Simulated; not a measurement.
The cell is the one relaxed in the Materials Project (mp-998860), not relaxed further here; entries there can be hypothetical.

Al: DFT, r2SCAN, all-electron LAPW, scalar-relativistic.

Command: `dft run input.yaml --threads 1 --pin off --max-ram 2048MiB --backend cpu --events-out ev --progress --plain --runs-dir out` The run took about 8 s on 1 thread of a shared machine.

```yaml
crystal:
  lattice:
    - [-1.59121869, 1.59121869, 1.59121869]
    - [1.59121869, -1.59121869, 1.59121869]
    - [1.59121869, 1.59121869, -1.59121869]
  atoms:
    - { symbol: Al, position: [0.0, 0.0, 0.0] }
kpoints:
  mp_grid: { grid: [18, 18, 18] }
  band_path:
    path:
      - [0.0, 0.0, 0.0]
      - [0.5, -0.5, 0.5]
      - [0.0, 0.0, 0.5]
      - [0.0, 0.0, 0.0]
      - [0.25, 0.25, 0.25]
      - [0.5, -0.5, 0.5]
      - [0.25, 0.25, 0.25]
      - [0.0, 0.0, 0.5]
    npoints: 8
scf:
  occupations: { method: fermi_dirac, width: 0.08 }
hamiltonian:
  xc: r2scan
  pseudopotentials: { kind: all_electron, lapw: { basis_error: 0.0005 } }
output:
  forces: true
  stress: true
  eigenvalues: true
  populations: true
  dos: { projected: true, de: 0.2, e_range: [-14, 8] }
```

Output:

```
Al: projections on atomic orbitals take those of the free atom 1s2 2s2 2p6 3s2 3p1, of charge +0.00 (hamiltonian.pseudopotentials.projection_atoms)
LAPW: plane waves up to 6.567 Å⁻¹, error target 5.0e-4 eV per atom; small_component_spin mean_spin; Al in spheres of 1.378 Å, 11 of its electrons in bands, Dirac shells []
Engine: dft
Pseudopotentials: kind: all_electron
Pseudopotential: Al, LAPW, valence charge 11, Koelling and Harmon's equation, gaussian nucleus
Functional definition: r2SCAN
  parameter k0 = 0.174
  parameter k1 = 0.065
  parameter a1 = 4.9479
  exchange = r2scan_x(k0 = k0, k1 = k1, a1 = a1)
  correlation = r2scan_c
Crystal: 1 atoms, lattice volume = 16.116 Å³
Basis set: ecut = 164.2860624496969 eV, 79 PW (Γ), exchange–correlation at level 3
Bands: 10, of which v1, the nominal top of the filled ones, is band 6 counted from 1 (5 counted from 0)
Symmetry: 48 space group operations
Space group: Im-3m (ITA 229), of the structure as read, at distance tolerance 2.5e-5 Å
k-points: 195 of 5832
Non-local potential: Al, projectors of the file, none
Initial density: superposition of atomic densities (chi_scale 0.1, normalization cell)
Initial wavefunctions: plane waves of lowest kinetic energy (no species holds an atomic orbital)
Functional: x = r2scan, c = r2scan; τ floored in thin density (d = 2e-4 eV/Å³)
iter 1 solved again at ethr=1.66e-4 eV; its pass at ethr=1.00e-1 eV (dr2=1.83e-2 eV) is discarded
SCF iter   1: F=—  HF=-6610.393892 eV  |F-HF|=—  |Δ(HF+E_count)|=         —  Δρ=1.31e-2  dr2=1.84e-2  dr2_τ=1.22e-3  ethr=1.66e-4  ⟨swp⟩=3.3  Hψ=14988  notcnv=0
preconditioner: auto → none  [metal: Δε(μ)=0.020 eV  Ē_g=14.437 eV  σ=0.080 eV  W_gap=0.06  n_scr=0 (ndim 8)  ℏωp=16.0 eV  f_vac=0.000  D(μ)=0.39/eV (n_scr^D=0)]
SCF iter   2: F=—  HF=-6610.428013 eV  |F-HF|=—  |Δ(HF+E_count)|=   3.41e-2  Δρ=6.83e-3  dr2=4.99e-3  dr2_τ=6.92e-4  ethr=1.66e-4  ⟨swp⟩=2.0  Hψ=5301  notcnv=0
iter 3 solved again at ethr=1.18e-8 eV; its pass at ethr=4.54e-5 eV (dr2=1.30e-6 eV) is discarded
SCF iter   3: F=—  HF=-6610.441713 eV  |F-HF|=—  |Δ(HF+E_count)|=   1.37e-2  Δρ=1.06e-4  dr2=1.29e-6  dr2_τ=5.81e-5  ethr=1.18e-8  ⟨swp⟩=3.1  Hψ=9506  notcnv=0
SCF iter   4: F=—  HF=-6610.441737 eV  |F-HF|=—  |Δ(HF+E_count)|=         —  Δρ=3.04e-5  dr2=9.12e-8  dr2_τ=5.56e-7  ethr=1.18e-8  ⟨swp⟩=2.0  Hψ=5280  notcnv=0
the basis was enlarged: its passes take 462.4 KiB over the memory plan, 1 of 1 planned eigensolver slots
SCF iter   5: F=-6610.441745 eV  HF=-6610.441745 eV  |F-HF|=1.32e-7  |Δ(HF+E_count)|=   7.66e-6  Δρ=8.71e-6  dr2=7.13e-9  dr2_τ=9.74e-9  ethr=8.29e-10  ⟨swp⟩=2.9  Hψ=5576  notcnv=0
SCF 1 converged in 5 iterations: F = -6610.441745 eV  dr2 = 7.13e-9
NSCF: frozen V_eff on 57 k-points
SCF converged after 5 iterations
Free energy (F): -6610.441745 eV
Harris-Foulkes:  -6610.441745 eV  (|F-HF|=1.32e-7)
Internal energy: -6610.433582 eV  (E = F + TS)
E sigma→0 (E₀):  -6610.437663 eV
Entropy (-TS):   -0.008163 eV (-8.163 meV/atom)
Fermi energy:    10.174373 eV
--- Per-component energies (eV) ---
  E_band       = -517.439827
  E_kinetic    = 6624.198006
  E_xc         = -510.816157
  E_electrostatic = -12723.815431  (all electrons and nuclei)
  E_smearing   = -0.008163  (= −TS)
  E_closure    = 0.000000  (closes the sum)
  Σ components = -6610.441745   (vs F -6610.441745, Δ=0.00e0)
  Basis errors (estimates in eV, not in F): energy 1.7e-4 per atom: plane waves 1.6e-4 (8.4e-5 summed), levels above the bands 4.7e-83, relativity 1.5e-8, radial functions 1.4e-5, core shells 4.6e-16; eigenvalues (radial functions only) 2.3e-5; not estimated: angular momenta, meshes, grids; target (lapw.basis_error) 5.0e-4; muffin-tin radii Al 1.378 Å
--- Forces (eV/Å), atoms counted from 1 ---
  atom   1  Al     0.00000000     0.00000000     0.00000000
  max |Σ_I F_I| component: 5.91e-33 eV/Å
--- Stress (GPa, compression-positive) ---
        0.596837       0.000000      -0.000000
        0.000000       0.596837      -0.000000
       -0.000000      -0.000000       0.596837
  P = ⅓ Tr σ = 0.5968 GPa (5.968 kbar)
--- Band table (eV; the first three rows and the last of 195) ---
  k-point 0: bands = ["-96.9320", "-56.6063", "-56.6063", "-56.6063", "-1.8923", "24.4092", "24.4092", "24.4092", "26.4668", "26.4668"]
  k-point 1: bands = ["-96.9319", "-56.6071", "-56.6066", "-56.6063", "-1.7962", "23.2439", "23.7858", "23.9938", "25.9168", "26.7560"]
  k-point 2: bands = ["-96.9316", "-56.6095", "-56.6075", "-56.6062", "-1.5083", "20.9478", "22.7852", "23.0875", "24.9145", "25.9132"]
  k-point 194: bands = ["-96.9254", "-56.6276", "-56.6276", "-56.6276", "12.1954", "12.1954", "12.1954", "13.1009", "13.1009", "16.9391"]
--- Löwdin populations: 1 site ---
  site symbol       q [e]
     0     Al     12.9472
  spilling = 0.004064 (of n_electrons = 13.000000)
```

populations.tsv:

```
# site	symbol	l	j	q
# orbitals = lowdin
# n_electrons = 13.000000
# spilling = 0.004064
# projection_atom_Al: 1s2 2s2 2p6 3s2 3p1
0	Al	0_1S	-	1.999763
0	Al	0_2S	-	1.979020
0	Al	0_3S	-	0.929727
0	Al	1_2P	-	5.992980
0	Al	1_3P	-	2.045679
```
